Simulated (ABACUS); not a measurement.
Crystal: ZrSiO4 (Zircon).

```
CELL_PARAMETERS angstrom
-3.30350 3.30350 2.99100
3.30350 -3.30350 2.99100
3.30350 3.30350 -2.99100
ATOMIC_POSITIONS crystal
Zr 0.00000 0.00000 0.00000
Zr 0.75000 0.25000 0.50000
Si 0.50000 0.50000 0.00000
Si 0.25000 0.75000 0.50000
O 0.67970 0.49580 0.81610
O 0.24580 0.92970 0.31610
O 0.67970 0.86360 0.18390
O 0.61360 0.92970 0.68390
O 0.07030 0.38640 0.31610
O 0.50420 0.32030 0.18390
O 0.07030 0.75420 0.68390
O 0.13640 0.32030 0.81610
```

| Item | Value |
| --- | --- |
| Program | ABACUS 3.10.1 |
| Task | single point |
| Functional | PBE |
| Potentials or basis | PseudoDojo NC SR 0.4.1 PBE standard |
| Cutoff | 1143 eV |
| Density cutoff | 4572 eV |
| Basis | plane waves |
| k mesh | 6 × 6 × 6 |
| Occupations | fermi-dirac, width 0.05 eV |
| Spin | no spin polarisation |

On this cell: pressure 6.0 GPa; largest force 0.278 eV/Å; band gap on the k mesh 4.75 eV, indirect (least direct gap 4.98 eV).

The same run follows on a disturbed copy (atoms moved at random, drawn with an rms of 0.05 Å):

```
Zr Si O
1.0
    -3.30350    3.30350    2.99100
     3.30350   -3.30350    2.99100
     3.30350    3.30350   -2.99100
Zr Si O
2 2 8
Direct
  0.99566 0.99453 0.99486
  0.73653 0.24579 0.49790
  0.49394 0.49507 0.00085
  0.24482 0.74850 0.50570
  0.68408 0.49568 0.81706
  0.24707 0.93549 0.31940
  0.67973 0.86437 0.18450
  0.63167 0.93568 0.70006
  0.07510 0.38991 0.32499
  0.50851 0.32425 0.19213
  0.06089 0.75163 0.69304
  0.14529 0.33006 0.82989
```

Question: What does the disturbed cell give?

Answer: The energy moves by +34.9 meV/atom; pressure 6.0 GPa; largest force 3.423 eV/Å; band gap on the k mesh 4.81 eV, indirect (least direct gap 5.09 eV).

Forces in eV/Å, atoms in the order of the input:
```
Zr   1.162  0.670  0.008
Zr  -0.513  0.946  0.614
Si  -0.001  1.325  2.454
Si   0.339  0.761  1.290
O    0.822  0.042 -1.062
O    0.112  1.282 -0.966
O   -0.097  0.130 -0.262
O    0.179 -3.033 -1.575
O   -0.177 -0.053 -0.288
O   -0.214  0.023 -0.062
O   -1.363  0.029  1.337
O   -0.249 -2.123 -1.490
```

Stress tensor (GPa, compression positive):
```
5.37 0.02 1.27
0.02 6.83 1.00
1.27 1.00 5.94
```

Caveats: there are fewer bands than atomic start orbitals, so a level may be missed at k points of high symmetry.

A k mesh can miss the band edges.

Cost: of two timed runs behind this (PBE single point; inputs of 12 atoms), the shorter needed 67 s of wall time and the longer 5.4 min, on 4 MPI ranks of Intel Xeon 6975P-C (Granite Rapids). Launch command: `OMP_NUM_THREADS=1 mpirun -np 4 abacus > log`. The hosts were shared with other jobs, which can slow a run.
